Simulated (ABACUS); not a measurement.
**CrB2: equation of state with PBEsol**

CrB2:

```
Cr B
1.0
     2.97000    0.00000    0.00000
    -1.48500    2.57210    0.00000
     0.00000    0.00000    3.07000
Cr B
1 2
Direct
  0.00000 0.00000 0.00000
  0.66667 0.33333 0.50000
  0.33333 0.66667 0.50000
```

```
Program                                       : ABACUS 3.10.1
Task                                          : equation of state
Functional                                    : PBEsol
Potentials or basis                           : PseudoDojo NC SR 0.4.1 PBEsol standard
Cutoff                                        : 1293 eV
Density cutoff                                : 5170 eV
Basis                                         : plane waves
k mesh                                        : 10 × 10 × 9
Occupations                                   : fermi-dirac, width 0.05 eV
Spin                                          : collinear spin, ferromagnetic start
Starting moments                              : [3.0, 0.0, 0.0] μB
Radial cutoff of the potentials (pseudo_rcut) : 7 bohr
SCF threshold on the density                  : 1e-08
Max SCF steps                                 : 100
Eigensolver                                   : dav
Mixing                                        : broyden
Mixing share                                  : 0.4
Symmetry key                                  : 1
```

```
Equilibrium volume                        : 7.52 Å³/atom
Bulk modulus at fixed shape and positions : 275 GPa
Pressure derivative of the bulk modulus   : 6.2 (rough: it moves with the points fitted)
```

Energy against volume, from the lowest point:
```tsv
volume (Å³/atom)	energy (meV/atom)
7.348	3.38
7.505	0.00
7.661	2.07
7.817	9.07
7.974	20.50
8.130	35.22
8.286	53.11
```

All runs of the series together: 2.8 min on 4 threads of Intel(R) Xeon(R) 6975P-C (Granite Rapids), with other jobs on the host.

Caveat: the cell was scaled at fixed shape and fractional positions, which overstates the stiffness of a crystal with free parameters, most of all of layers and chains.
